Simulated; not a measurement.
Ti2AlC:

```
Ti Al C
1.0
     3.05745    0.00000    0.00000
    -1.52872    2.64783    0.00000
     0.00000    0.00000   13.68598
Ti Al C
4 2 2
Direct
  0.33333 0.66667 0.41599
  0.66667 0.33333 0.91599
  0.66667 0.33333 0.58401
  0.33333 0.66667 0.08401
  0.66667 0.33333 0.25000
  0.33333 0.66667 0.75000
  0.00000 0.00000 0.50000
  0.00000 0.00000 0.00000
```

The cell comes from a database or a generator and needn't be the stable form of this composition.

```yaml
Program: an electronic-structure code
Task: single point
Functional: PBEsol
Potentials_or_basis: built-in PAW
Cutoff: "420 eV (not typed: the program's choice for these potentials)"
k_mesh: 10 × 10 × 2
Occupations: fermi-dirac, width 0.05 eV
Spin: no spin polarisation
```

On this cell: pressure -3.3 GPa; largest force 0.351 eV/Å; band gap on the k mesh none (metal or under the smearing width).

The same run follows on a disturbed copy (atoms moved at random, drawn with an rms of 0.05 Å):

```
Ti Al C
1.0
     3.05745    0.00000    0.00000
    -1.52872    2.64783    0.00000
     0.00000    0.00000   13.68598
Ti Al C
4 2 2
Cartesian
  0.0008 1.7031 5.6531
  1.5279 0.8621 12.5444
  1.5131 0.8952 7.9837
  0.0052 1.7958 1.1669
  1.5366 0.9029 3.3844
  0.0694 1.8068 10.2642
  0.0424 -0.0045 6.8465
  -0.0192 0.0154 0.0351
```

Question: What does the disturbed cell give?

Answer: The energy (extrapolated to zero smearing) moves by +12.1 meV/atom; pressure -3.5 GPa; largest force 1.020 eV/Å; band gap on the k mesh none (metal or under the smearing width).

Forces on the atoms (eV/Å):
```
Ti   0.258  0.622  0.766
Ti  -0.070  0.405  0.526
Ti   0.559 -0.201 -0.396
Ti  -0.205 -0.234 -0.470
Al  -0.011 -0.074  0.257
Al  -0.165 -0.098  0.026
C   -0.729 -0.284 -0.354
C    0.364 -0.135 -0.354
```

Stress tensor (GPa, compression positive):
```
-3.53 -0.09  0.16
-0.09 -3.40 -1.42
 0.16 -1.42 -3.64
```

Caveats: the PAW data sets come from PBE, with cores solved anew for the run's functional, which leaves a small shift of forces and pressure.

Time and hardware: of two timed runs behind this (PBEsol single point; inputs of 8 atoms), the shorter needed 3.2 s of wall time and the longer 12 s, on 4 threads of Intel Xeon Platinum 8488C (Sapphire Rapids). Launch command: `dft run input.yaml --threads 4 --pin off --max-ram 11264MiB --backend cpu --events-out ev --progress --plain --runs-dir out`. The hosts were shared, and the program was a development build.
